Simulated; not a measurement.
**ScAl₂ at several levels of theory**

One geometry, relaxed with PBE, and single points on it; plane waves with PAW potentials, scalar-relativistic unless the row names spin-orbit coupling. No spin polarisation. Meshes are on the primitive cell of 6 atoms. Gaps are the least over mesh and band path; pressure is positive in compression. Smearing is Gaussian, 0.10 eV.

```
Sc Al
1.0
     0.00000    3.79330    3.79330
     3.79330    0.00000    3.79330
     3.79330    3.79330    0.00000
Sc Al
2 4
Direct
  0.50000 0.50000 0.50000
  0.75000 0.75000 0.75000
  0.12500 0.12500 0.12500
  0.62500 0.12500 0.12500
  0.12500 0.62500 0.12500
  0.12500 0.12500 0.62500
```

```csv
level,cutoff (eV),k mesh,gap (eV),pressure (GPa),rough cost with bands (core-min)
PBE,420,8×8×8,0,0.0,0.9
```

Q: What do r2SCAN, PBEsol give on the same cell?

A:
```csv
level,cutoff (eV),k mesh,gap (eV),pressure (GPa),rough cost with bands (core-min)
r2SCAN,500,8×8×8,0,-1.1,1.1
PBEsol,420,8×8×8,0,-2.1,0.8
```

Hardware used for the timed runs behind this: one thread of Intel Xeon Platinum 8375C (Ice Lake). The hosts were shared, and the program was a development build.
